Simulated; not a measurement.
# Polymorphs of H₃C₂

Theory: DFT PBE, scalar-relativistic, plane waves, PAW. All cells share a 420 eV cutoff and Γ-centred k meshes spaced at most 0.3 Å⁻¹ (0.19 for metals, 2π included).

All energies are static (0 K, no zero-point motion). The comparison covers the computed candidates alone. For metals, differences of a few meV/atom aren't resolved. No dispersion correction is applied, so the spacing between layers, chains or molecules is poorly fixed, and with it the volume and density (H3C2 C2/m, H3C2 R-3m). No run is spin-polarised.

```csv
#,started from,space group,atoms,V (Å³/atom),ΔE (meV/atom),gap on mesh (eV)
1,database cell,C2/m (No. 12),10,12.0,0,4.44
2,"tetradymite type, changed",R-3m (No. 166),5,6.5,2074,0.00
```

The lowest structure: Space group C2/m (No. 12), monoclinic, a = 7.040 Å, b = 6.974 Å, c = 4.892 Å, β = 92.5°. H on Wyckoff site i (2 atoms of the primitive cell) has 1 C at 1.10 Å; H on Wyckoff site j (4 atoms of the primitive cell) has 1 C at 1.10 Å; C on Wyckoff site i (2 atoms of the primitive cell) has 1 C at 1.22 Å and 1 C at 1.46 Å; C on Wyckoff site i (2 atoms of the primitive cell) is coordinated by 3 H at 1.10 Å. Its energy against the elements is 0.043 eV/atom, so it is unstable even against them. The zero of energy is the lowest elemental structures computed at the same level (H₂ as a molecule); no fitted shifts are applied.

```
H C
1.0
     3.51975   -3.48702    0.00000
     3.51975    3.48702    0.00000
    -0.21698    0.00000    4.88761
H C
6 4
Direct
  0.21121 0.21121 0.46585
  0.78879 0.78879 0.53415
  0.20481 0.45968 0.21122
  0.54033 0.79519 0.78878
  0.79519 0.54033 0.78878
  0.45968 0.20481 0.21122
  0.07211 0.07211 0.07303
  0.92789 0.92789 0.92697
  0.24489 0.24489 0.24836
  0.75511 0.75511 0.75164
```

The second: Space group R-3m (No. 166), trigonal, a = 2.519 Å, c = 17.668 Å. H on Wyckoff site a (1 atom of the primitive cell) has 6 C at 1.64 Å and 6 H at 1.99 Å; around H on Wyckoff site c (2 atoms of the primitive cell) lie 3 C at 1.58 Å; C has 6 H at 1.58–1.64 Å.

Run times: 6 of the runs behind this (inputs of 2 to 10 atoms) took 2.5 to 64 s of wall time each (median 11 s), on one thread of Intel Xeon 6975P-C (Granite Rapids) or Intel Xeon Platinum 8259CL (Skylake/Cascade Lake), where recorded. For example: PBE relaxation (2 atoms), 9.1 s; PBE cell relaxation (3 runs, 2 to 10 atoms), 13 to 64 s each. Each time covers all that its run computed. Some hosts were shared with other jobs. The program was a development build.
